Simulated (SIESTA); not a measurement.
TlBiSe2 under changes of volume

One of the cells (30.717 Å³/atom); the others are scaled copies at fixed shape and fractional positions:

```
CELL_PARAMETERS angstrom
2.15534 1.24439 7.63521
-2.15534 1.24439 7.63521
0.00000 -2.48878 7.63521
ATOMIC_POSITIONS crystal
Bi 0.00000 0.00000 0.00000
Tl 0.50000 0.50000 0.50000
Se 0.26120 0.26120 0.26120
Se 0.73880 0.73880 0.73880
```

The cell comes from a database or a generator and needn't be the stable form of this composition.

| Item | Value |
| --- | --- |
| Program | SIESTA 5.4.2 |
| Functional | PBE |
| Potentials or basis | PseudoDojo 0.4 standard (PBE files) |
| Basis | DZP (energy shift 0.003 Ry; two zetas on semicore shells) |
| Grid cutoff | 500 Ry |
| Energy shift | 0.003 Ry |
| k mesh | 7 × 7 × 7 |
| Occupations | fermi-dirac, width 0.05 eV |
| Spin | no spin polarisation |

| volume (Å³/atom) | energy over the lowest point (meV/atom) | pressure (GPa) | gap on the mesh (eV) | largest force (eV/Å) |
| --- | --- | --- | --- | --- |
| 28.308 | ? | ? | ? | ? |
| 28.911 | 33.58 | 4.5 | 0.16 | 0.452 |
| 29.513 | 18.90 | 3.3 | 0.21 | 0.340 |
| 30.717 | 2.54 | 1.1 | 0.30 | 0.143 |
| 31.320 | 0.00 | 0.2 | 0.33 | 0.055 |
| 31.922 | 0.67 | -0.6 | 0.37 | 0.025 |

Task: What does the run at 28.308 Å³/atom give?

Result: Energy over the lowest point 52.40 meV/atom; pressure 5.9 GPa; gap on the mesh 0.11 eV; largest force 0.570 eV/Å.

Worked out: A Birch-Murnaghan fit of order 3 (a polynomial in V^(-2/3)) to the other rows has its minimum at 31.49 Å³/atom with B0 = V·E''(V) = 44 GPa and B' = 4.7 at fixed shape and positions, which overstates the stiffness. It gives 53.33 meV/atom at 28.308 Å³/atom, against the run's 52.40, and -dE/dV = 6.0 GPa, against 5.9. 

Energies are extrapolated to zero smearing.

Caveats: spin-orbit coupling is left out, which as a rule narrows the gap of such compounds by several tenths of an eV; an odd mesh through Γ misses points on the zone boundary, where band edges often lie; the basis of atomic orbitals isn't converged, which shifts pressures, moduli and gaps.

Timing: 6 timed runs behind this (PBE single point; inputs of 4 atoms) needed 3.1 to 3.8 min of wall time each (median 3.4 min), on one thread of Intel Xeon 6975P-C (Granite Rapids). Launch command: `siesta < TlBiSe2.fdf > TlBiSe2.out 2>&1`. The hosts were shared, so the times are rough.
